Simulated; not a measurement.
Sr3SnO:

```
CELL_PARAMETERS angstrom
5.12000 0.00000 0.00000
0.00000 5.12000 0.00000
0.00000 0.00000 5.12000
ATOMIC_POSITIONS crystal
Sn 0.00000 0.00000 0.00000
Sr 0.50000 0.50000 0.00000
Sr 0.50000 0.00000 0.50000
Sr 0.00000 0.50000 0.50000
O 0.50000 0.50000 0.50000
```

Base run:

| Item | Value |
| --- | --- |
| Program | unnamed code |
| Functional | LDA |
| Potentials or basis | built-in PAW |
| Cutoff | 420 eV (not typed: the program's choice for these potentials) |
| k mesh | 5 × 5 × 5 |
| Occupations | fermi-dirac, width 0.05 eV |
| Spin | no spin polarisation |

Its results: band gap on the k mesh none (metal or under the smearing width); pressure -2.7 GPa.

**Question.** The run is repeated on the same cell with these changes: functional from LDA to PBEsol. What comes out?

**Answer.** Band gap on the k mesh none (metal or under the smearing width); pressure -0.8 GPa.

PBEsol binds less tightly than LDA, so the same cell stands under more pressure.

Caveats: spin-orbit coupling is left out, which moves the levels of the heavy elements; the PAW data sets come from PBE, with cores solved anew for the run's functional, which leaves a small shift of forces and pressure.

Wall times with 5 atoms in the input: LDA band structure, 13 s; PBEsol band structure, 14 s. They ran on 2 threads of Intel Xeon at 2.5 GHz (Skylake/Cascade Lake). This isn't a like-for-like benchmark. The hosts were shared, and the program was a development build.
